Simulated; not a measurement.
Input, command and steps of a relaxation.

```yaml
crystal:
  lattice:
    - [1.6107582857, 0.9299717298, 5.2458399937]
    - [-1.6107582857, 0.9299717298, 5.2458399937]
    - [0.0, -1.8599434598, 5.2458399937]
  atoms:
    - { symbol: Ti, position: [0.5, 0.5, 0.5] }
    - { symbol: Ta, position: [0.0, 0.0, 0.0] }
    - { symbol: C, position: [0.7504676841, 0.7504676841, 0.7504676841] }
    - { symbol: C, position: [0.2495323159, 0.2495323159, 0.2495323159] }
basis:
  ecutwfc: 420
kpoints:
  mp_grid: { grid: [15, 15, 15] }
hamiltonian:
  xc: pbe
scf:
  occupations: { method: gaussian, width: 0.1 }
output:
  forces: true
  stress: true
  eigenvalues: true
relax:
  adjacent_minimum: "off"
  f_tol: 0.01
  max_steps: 30
  cell: { stress_tol: 0.1, fix: [volume] }
```

```bash
dft run input.yaml --threads 1 --pin off --max-ram 2560MiB --backend cpu --events-out ev --progress --plain --runs-dir out
```

Computed with DFT PBE, scalar-relativistic, plane waves, PAW.

The volume is held at 1.1 times that of the relaxed cell.

Of 5 frames 4 are shown, positions in Å and forces in eV/Å; the SCF threshold varies from step to step. Steps run on the plane waves of an earlier cell, with a Pulay correction in the pressure. The basis is chosen afresh for the last frame, the zero of the energies, and at times for earlier ones too; energy and pressure step there, also at an unchanged geometry. The mark taken_back stands on steps that the optimiser undid.

```xyz
4
Lattice="1.6108 0.9300 5.2458 -1.6108 0.9300 5.2458 0.0000 -1.8599 5.2458" Properties=species:S:1:pos:R:3:forces:R:3 pbc="T T T" step=1 free_energy_over_end_meV_per_atom=0.31 pressure_GPa=-22.36
Ti    0.0000    0.0000    7.8688    0.0000    0.0000    0.0000
Ta    0.0000    0.0000    0.0000    0.0000    0.0000    0.0000
C     0.0000    0.0000   11.8105    0.0000    0.0000   -0.1468
C     0.0000    0.0000    3.9270    0.0000    0.0000    0.1468
4
Lattice="1.6097 0.9294 5.2527 -1.6097 0.9294 5.2527 0.0000 -1.8587 5.2527" Properties=species:S:1:pos:R:3:forces:R:3 pbc="T T T" step=2 free_energy_over_end_meV_per_atom=0.02 pressure_GPa=-22.10
Ti    0.0000    0.0000    7.8791    0.0000    0.0000    0.0000
Ta    0.0000    0.0000    0.0000    0.0000    0.0000    0.0000
C     0.0000    0.0000   11.8164    0.0000    0.0000    0.0218
C     0.0000    0.0000    3.9418    0.0000    0.0000   -0.0218
4
Lattice="1.6116 0.9304 5.2407 -1.6116 0.9304 5.2407 0.0000 -1.8609 5.2407" Properties=species:S:1:pos:R:3:forces:R:3 pbc="T T T" step=3 free_energy_over_end_meV_per_atom=0.04 pressure_GPa=-22.13 taken_back
Ti    0.0000    0.0000    7.8610    0.0000    0.0000    0.0000
Ta    0.0000    0.0000    0.0000    0.0000    0.0000    0.0000
C     0.0000    0.0000   11.7898    0.0000    0.0000    0.0139
C     0.0000    0.0000    3.9323    0.0000    0.0000   -0.0139
4
Lattice="1.6104 0.9298 5.2479 -1.6104 0.9298 5.2479 0.0000 -1.8596 5.2479" Properties=species:S:1:pos:R:3:forces:R:3 pbc="T T T" step=5 free_energy_over_end_meV_per_atom=0.00 pressure_GPa=-22.14
Ti    0.0000    0.0000    7.8719    0.0000    0.0000    0.0000
Ta    0.0000    0.0000    0.0000    0.0000    0.0000    0.0000
C     0.0000    0.0000   11.8068    0.0000    0.0000   -0.0005
C     0.0000    0.0000    3.9369    0.0000    0.0000    0.0005
```

It took 100 s on 1 thread of Intel(R) Xeon(R) Platinum 8175M CPU @ 2.50GHz (Skylake/Cascade Lake) (shared host), peak memory 0.65 GiB.

Spin–orbit coupling is left out, which can shift energies with elements as heavy as these.